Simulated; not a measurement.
**YC2: the effect of Hubbard term**

YC2:

```
CELL_PARAMETERS angstrom
-1.83855 1.83855 3.09410
1.83855 -1.83855 3.09410
1.83855 1.83855 -3.09410
ATOMIC_POSITIONS crystal
Y 0.00000 0.00000 0.00000
C 0.60490 0.60490 0.00000
C 0.39510 0.39510 0.00000
```

Alike in all runs:

```yaml
Program: an electronic-structure code
Task: single point
Functional: r2SCAN
Potentials_or_basis: built-in PAW
Cutoff: "500 eV (not typed: the program's choice for these potentials)"
k_mesh: 10 × 10 × 10
Occupations: fermi-dirac, width 0.05 eV
Spin: no spin polarisation
Hubbard_projectors: ortho-atomic (the default)
Double_counting: fll (the default)
```

```csv
Hubbard term,pressure (GPa),largest force (eV/Å)
none,-0.6,0.35
Y d U = 2 eV,?,?
Y d U = 3 eV,2.7,0.16
Y d U = 4 eV,3.9,0.14
Y d U = 5 eV,5.1,0.12
Y d U = 6 eV,6.4,0.09
Y d U = 8 eV,9.1,0.02
```

Question: What does the run with Hubbard term Y d U = 2 eV give?

Answer: Pressure 1.6 GPa; largest force 0.20 eV/Å.

Worked out: A parabola through the other rows of the pressure, of slope 1.12 GPa per eV there, gives 1.6 GPa, against the run's 1.6. A parabola through the other rows of the largest force, of slope -0.0502 eV/Å per eV there, gives 0.23 eV/Å, against the run's 0.20.

Caveats: the PAW data sets come from PBE, with cores solved anew for the run's functional, which leaves a small shift of forces and pressure; U without spin polarisation on a metal has little footing (some runs); the U is typed as a test and isn't derived for this compound (some runs).

Runs at the PBE level aren't shown here.

Wall times with 3 atoms in the input: r2SCAN single point, 4.1 s; r2SCAN+U single point (6 runs), 5.6 to 6.5 s each. They ran on 2 threads of Arm Neoverse V1. Launch command: `dft run input.yaml --threads 2 --pin off --max-ram 5632MiB --backend cpu --events-out ev --progress --plain --runs-dir out`. This isn't a like-for-like benchmark. The hosts were shared, so the times are rough. The program was a development build.
